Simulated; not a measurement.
**ScCuO₂, a database entry at a rescaled volume**

```
CELL_PARAMETERS angstrom
1.62480 2.81423 0.00000
-1.62480 2.81423 11.44444
3.24960 0.00000 11.44444
ATOMIC_POSITIONS crystal
Cu 0.37500 0.29170 0.95830
Cu 0.87500 0.79170 0.45830
Cu 0.12495 0.20835 0.54165
Cu 0.62495 0.70835 0.04165
Sc 0.00000 0.00000 0.00000
Sc 0.50000 0.50000 0.50000
Sc 0.25000 0.75000 0.75000
Sc 0.75000 0.25000 0.25000
O 0.45500 0.21170 0.87830
O 0.95500 0.71170 0.37830
O 0.20495 0.12835 0.46165
O 0.70495 0.62835 0.96165
O 0.29500 0.37170 0.03830
O 0.79500 0.87170 0.53830
O 0.04505 0.28835 0.62165
O 0.54505 0.78835 0.12165
```

Method: PBE, with U_eff = 4.53 eV on Cu d (all-electron-ortho-atomic projectors), collinear spin; PAW, plane waves to 420 eV, 6×6×6 Γ-centred mesh, gaussian occupations (width 0.1799 eV), atoms fixed.

The state carries no moments; the state need not be the lowest.

- Charges: Bader charges in e: Sc +2.04, Cu +0.53, O -1.28. In the mean Sc gives up most and O takes most.
- Band edges: Within 0.7 eV of the edges, the states project mainly on Cu d (51 %) and O p (36 %) below the gap and on Sc d (56 %) and Cu s (15 %) above it.
- Stress: The pressure is 0.5 GPa (compression positive), so with the atoms held at these fractions the cell would first expand. The principal stresses -1.4, -1.4, 4.3 GPa differ, so its shape would change too.
- Electronic structure: The gap is 3.03 eV, indirect or between spins (the least direct gap found is 3.08 eV).
- Contacts: Cu–O at 1.83 Å: least valence density 0.85 e/Å³ and ELF 0.23 there. Sc–O at 2.14 Å: least valence density 0.46 e/Å³ and ELF 0.16 there. These are pseudo-fields; inside the PAW spheres they differ from the all-electron ones.
- Forces: The largest is on O11 (and as large on other atoms): 0.66 eV/Å, components (0.00, 0.00, -0.66). It makes 180° with the line to a nearest neighbour, Cu3 at 1.83 Å, pointing away from it.

Origin: a database entry at a rescaled volume. Caveats: the input typed no starting moments; wide smearing.

Time and hardware: the run behind this (16 atoms in its input) took 3.3 min of wall time on 2 threads (processor not recorded). The program was a development build.
